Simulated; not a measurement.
**ZnCl2: from stress constants e to strain constants d (computed with an electronic-structure code)**

Space group I-42d (No. 122), 6 atoms in the cell of the first input below: a = 6.526 Å, b = 6.526 Å, c = 6.526 Å, α = 126.18°, β = 126.18°, γ = 79.59°.

The structure is a measured one, not always of the ambient phase, relaxed without spin–orbit coupling to zero pressure (pressure 0.0 GPa with this functional, without spin–orbit coupling). Functional: PBE.

Input:

```yaml
crystal:
  lattice:
    - [-2.9536591324, 2.9536591324, 5.0143673098]
    - [2.9536591324, -2.9536591324, 5.0143673098]
    - [2.9536591324, 2.9536591324, -5.0143673098]
  atoms:
    - { symbol: Zn, position: [0.0, 0.0, 0.0] }
    - { symbol: Zn, position: [0.75, 0.25, 0.5] }
    - { symbol: Cl, position: [0.375, 0.334921893, 0.459921893] }
    - { symbol: Cl, position: [0.665078107, 0.125, 0.040078107] }
    - { symbol: Cl, position: [0.875, 0.915078107, 0.540078107] }
    - { symbol: Cl, position: [0.084921893, 0.625, -0.040078107] }
basis:
  ecutwfc: 420
  ecutrho_ratio: 4
kpoints:
  mp_grid: { grid: [8, 8, 8] }
hamiltonian:
  xc: pbe
scf:
  occupations: { method: fixed }
output:
  forces: true
  stress: true
  eigenvalues: true
  polarization: {}
elastic:
  mode: relaxed_ion
  stencil: two_point
```

```bash
dft run input.yaml --threads 8 --pin off --max-ram 15360MiB --backend cpu --events-out ev --progress --plain --runs-dir out
```

Time: 5.8 min on 8 threads of Arm Neoverse V2 (shared host), peak memory 1.4 GiB.

Elastic constants with relaxed ions (GPa, engineering shears):

```csv
,xx,yy,zz,yz,xz,xy
xx,11.8,0.0,7.0,0.0,0.0,0.0
yy,0.0,11.8,7.0,0.0,0.0,0.0
zz,7.0,7.0,16.1,0.0,0.0,0.0
yz,0.0,0.0,0.0,7.4,0.0,0.0
xz,0.0,0.0,0.0,0.0,7.4,0.0
xy,0.0,0.0,0.0,0.0,0.0,4.0
```

Proper piezoelectric stress tensor e (C/m²):

```csv
,xx,yy,zz,yz,xz,xy
x,0.000,0.000,0.000,-0.005,0.000,0.000
y,0.000,0.000,0.000,0.000,-0.005,0.000
z,0.000,0.000,0.000,0.000,0.000,0.098
```

Signs follow the polarity of the cell as typed: the inverted crystal has all signs reversed.

**Question.** Which piezoelectric strain constant d is largest in size (symmetry may tie others with it)?

**Answer.** d = e C⁻¹ gives d(z; xy) = 24.6 pC/N.

```
    xx   yy   zz    yz    xz    xy
x  0.0  0.0  0.0  -0.7   0.0   0.0
y  0.0  0.0  0.0   0.0  -0.7   0.0
z  0.0  0.0  0.0   0.0   0.0  24.6
```

The large d(z; xy) combines a modest polar response with a very soft lattice: the stress constant is only 0.098 C/m², but the matching shear stiffness is just 4.0 GPa. This softness fits a framework of corner-sharing ZnCl4 tetrahedra, where shear can be taken up by bending at the Zn–Cl–Zn links and tilting nearly rigid units rather than by stretching bonds. The contrast with the yz and xz shears has a different origin. Their stiffness is less than twice as large, so their tiny d values come mainly from the weak stress constants, probably through near-cancellation of electronic and ionic contributions.

Symmetry removes any response to hydrostatic pressure or to uniaxial stress along the crystal axes, whereas uniaxial stress along an in-plane diagonal contains the active shear and polarizes the crystal along z. Because d scales inversely with such a small stiffness, modest errors in the tetrahedral tilt or cell volume, for instance from missing dispersion attraction, could change it appreciably.
